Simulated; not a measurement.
# TiO2 (Anatase): the effect of functional

The system is TiO2 (Anatase).

```
Ti O
1.0
    -1.89210    1.89210    4.75730
     1.89210   -1.89210    4.75730
     1.89210    1.89210   -4.75730
Ti O
2 4
Direct
  0.75000 0.25000 0.50000
  0.00000 0.00000 0.00000
  0.79190 0.79190 0.00000
  0.54190 0.04190 0.50000
  0.95810 0.45810 0.50000
  0.20810 0.20810 0.00000
```

Alike in all runs:

* Program: an electronic-structure code
* Task: band structure
* Potentials or basis: all-electron LAPW, scalar-relativistic
* Cutoff: 384 eV (chosen from the basis error)
* Basis error allowed: 0.002 eV/atom
* k mesh: 10 × 10 × 10
* Occupations: fermi-dirac, width 0.05 eV
* Spin: no spin polarisation

```tsv
functional	gap on the mesh (eV)	pressure (GPa)	largest force (eV/Å)
PBEsol	?	?	?
LDA	2.03	-6.5	0.12
r2SCAN	2.51	0.4	0.01
```

What does the run with functional PBEsol give?

gap on the mesh 2.08 eV; pressure -1.1 GPa; largest force 0.01 eV/Å.

Runs at the PBE level aren't shown here.

Wall time of the runs with 6 atoms in the input: PBEsol band structure, 47 s; LDA band structure, 48 s; r2SCAN band structure, 50 s. They ran on 4 threads of Arm Neoverse V1. The times give a sense of scale, and aren't a controlled comparison. The hosts were shared, and the program was a development build.
